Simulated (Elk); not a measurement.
AlNi₃ (Pm-3m): Kerr rotation and ellipticity

```
Al Ni
1.0
     3.52305    0.00000    0.00000
     0.00000    3.52305    0.00000
     0.00000    0.00000    3.52305
Al Ni
1 3
Direct
  0.00000 0.00000 0.00000
  0.00000 0.50000 0.50000
  0.50000 0.00000 0.50000
  0.50000 0.50000 0.00000
```

The geometry is a structure from the Materials Project, held fixed and not relaxed.

Settings: PBE, 8×8×8 k mesh, Fermi–Dirac smearing of 0.03 eV. Elk is version 11.2.3 with local patches, all-electron APW+lo. Site moments are integrated in spheres about the atoms. Seed fields start moments on Ni2↑, Ni3↑, Ni4↑.

Spin–orbit coupling is on, with moments along z. The ground state is converged again, to looser thresholds, on a 13×13×13 mesh, where the moments are read and the optical conductivity of independent particles is summed with a Lorentzian width of 0.2 eV and a Drude term of the same width. θ + iε = −σxy/(σxx √(1 + 4πiσxx/ω)) for light along z, polarised along x, and the spin magnetisation along +z, which has the majority spins' angular momentum along −z.

```csv
ħω (eV),rotation θ (°),ellipticity ε (°),Re σxx (10¹⁵ s⁻¹),ω Im σxy (10³⁰ s⁻²)
0.30,-0.003,+0.011,5.26,+0.002
0.60,+0.010,+0.017,4.55,-0.010
0.90,-0.023,+0.042,5.30,-0.013
1.20,-0.055,+0.035,6.37,+0.023
1.50,-0.043,+0.037,7.00,+0.042
1.80,-0.098,+0.011,5.46,+0.140
2.10,-0.076,-0.029,5.37,+0.125
2.39,-0.035,-0.015,4.62,+0.050
2.69,-0.076,+0.015,3.80,+0.091
2.99,-0.121,-0.036,3.51,+0.130
3.29,-0.101,-0.069,3.15,+0.098
3.59,-0.099,-0.140,3.00,+0.112
3.89,-0.038,-0.188,3.11,+0.121
4.19,+0.130,-0.104,3.93,+0.012
4.49,+0.009,-0.011,5.03,+0.002
4.79,+0.077,-0.067,4.93,-0.067
5.09,+0.057,+0.021,4.55,-0.103
5.39,-0.004,-0.017,5.04,+0.025
5.69,+0.027,-0.050,5.08,-0.022
5.99,+0.042,+0.016,4.67,-0.093
6.29,-0.006,-0.025,4.27,+0.021
6.59,+0.011,-0.015,4.14,-0.013
6.88,+0.011,-0.013,4.45,-0.016
```

What spin and orbital moments go with this spectrum?

Site moments (μB): Al1 -0.01, Ni2 0.27, Ni3 0.27, Ni4 0.27. Cell moment 0.73 μB. Orbital moments in the spheres (μB, signed like the spin moments): Al1 0.000, Ni2 +0.015, Ni3 +0.015, Ni4 +0.016.

Elk makes no search for lower states. An unnamed-code run of the same cell ends with similar spin moments, but no second code checked the orbital moments or the optical spectrum, which moves with the basis, the empty states and the mesh. The magnetic state is the one that this cell and start allow. It needn't be the compound's measured order, which may need a larger cell or be absent.

Cost: the Elk run behind this (4 atoms in its input) took 18 min of wall time on 2 threads of Arm Neoverse V1. The command was `OMP_NUM_THREADS=2 elk`. The host was shared with other jobs.
